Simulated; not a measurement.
Runs of the program on ZrS. Symmetry: Fm-3m, No. 225, cubic system. The conventional cell has a = 5.250 Å, b = 5.250 Å, c = 5.250 Å, α = 90.00°, β = 90.00°, γ = 90.00°. Zr (site symmetry m-3m) has 6 S at 2.62 Å as nearest neighbours. Around S (site symmetry m-3m) lie 6 Zr at 2.62 Å.

```csv
task,level,cell,cutoff (eV),smearing,gap on the mesh (eV),pressure (GPa),relaxed volume (Å³/atom)
relaxation of cell and atoms,PBE,relaxed,-,fermi-dirac 0.05 eV,-,0.0,(a)
relaxation of cell and atoms,PBEsol+D4,relaxed,-,fermi-dirac 0.05 eV,-,0.0,17.03
single point,PBE,as given,212,gaussian 0.011 eV,none,-1.7,-
relaxation of cell and atoms,BLYP,relaxed,-,fermi-dirac 0.05 eV,-,0.0,18.88
relaxation of cell and atoms,LDA,relaxed,-,fermi-dirac 0.05 eV,-,0.0,(b)
single point,PBE,as given,212,gaussian 0.022 eV,none,-1.7,-
single point,PBE,as given,212,gaussian 0.02 eV,none,-1.7,-
relaxation of cell and atoms,BLYP+D3(BJ),relaxed,-,fermi-dirac 0.05 eV,-,0.0,17.38
```

Alike in all rows: potentials or basis all-electron LAPW, scalar-relativistic; no spin polarisation; k mesh 9 × 9 × 9; basis error allowed 0.001 eV/atom.

Q: Estimate the missing entries.

A: (a) 17.87; (b) 16.91.

A k mesh can miss the band edges, and the runs leave out spin-orbit coupling on Zr.

A gap of «none» marks a metal or a gap under the smearing width.

Wall time of the runs with 2 atoms in the input: PBE single point (3 runs), 4.8 to 5 s each; PBE cell relaxation, 16 s; PBEsol+D4 cell relaxation, 18 s; LDA cell relaxation, 18 s; BLYP+D3(BJ) cell relaxation, 20 s; BLYP cell relaxation, 20 s. They ran on one thread of Arm Neoverse V1 or Arm Neoverse V2. Each time covers all that its run computed. The hosts were shared with other jobs. The program was a development build.
